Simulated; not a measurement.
# Energy ranking of Ta2N structures

These are results of DFT r2SCAN, scalar-relativistic, plane waves, PAW, not measurements. All cells share a 500 eV cutoff and Γ-centred k meshes spaced at most 0.3 Å⁻¹ (0.19 for metals, 2π included).

All energies are static (0 K, no zero-point motion). The comparison covers the computed candidates alone. The k mesh leaves about 4 meV/atom of noise in metals. Spin–orbit coupling is left out. No run is spin-polarised.

| # | started from | space group | atoms | V (Å³/atom) | ΔE (meV/atom) | gap on mesh (eV) |
| --- | --- | --- | --- | --- | --- | --- |
| 1 | database cell | P-31m (No. 162) | 9 | 13.3 | 0 | 0.00 |
| 2 | database cell | P-3m1 (No. 164) | 3 | 13.3 | 122 | 0.00 |
| 3 | anti-rutile type | P4_2/mnm (No. 136) | 6 | 13.5 | 156 | 0.00 |
| 4 | anti-cadmium chloride type | R-3m (No. 166) | 3 | 13.3 | 189 | 0.00 |

The lowest structure: Space group P-31m (No. 162), trigonal, a = 5.291 Å, c = 4.930 Å. Ta is coordinated by 3 N at 2.14–2.16 Å; around N on Wyckoff site d (2 atoms of the primitive cell) lie 6 Ta at 2.16 Å; around N on Wyckoff site a (1 atom of the primitive cell) lie 6 Ta at 2.14 Å. Its energy against the elements is -1.03 eV/atom. Formation energies are uncorrected and refer to the lowest elemental structures computed at the same level (N₂ as a molecule).

```xyz
9
Lattice="5.2909 0.0000 0.0000 -2.6455 4.5821 0.0000 0.0000 0.0000 4.9303" Properties=species:S:1:pos:R:3 pbc="T T T"
Ta    1.7639    3.0551    3.7142
Ta   -0.8816    1.5270    3.7142
Ta    1.7632    0.0000    3.7142
Ta    0.8816    1.5270    1.2161
Ta   -1.7639    3.0551    1.2161
Ta    3.5277    0.0000    1.2161
N     2.6455    1.5274    2.4652
N     0.0000    3.0547    2.4652
N     0.0000    0.0000    0.0000
```

The second: Space group P-3m1 (No. 164), trigonal, a = 3.073 Å, c = 4.895 Å. Around Ta lie 3 N at 2.18 Å; around N lie 6 Ta at 2.18 Å.

Cost: 8 of the runs behind this needed 8.1 s to 5 min of wall time each (median 75 s), on one thread of Arm Neoverse V1 or Intel Xeon 6975P-C (Granite Rapids), where recorded. Launch command of the longest: `dft run input.yaml --threads 1 --pin off --max-ram 2560MiB --backend cpu --events-out ev --progress --plain --runs-dir out`. Some hosts were shared, so the times are rough. The program was a development build.
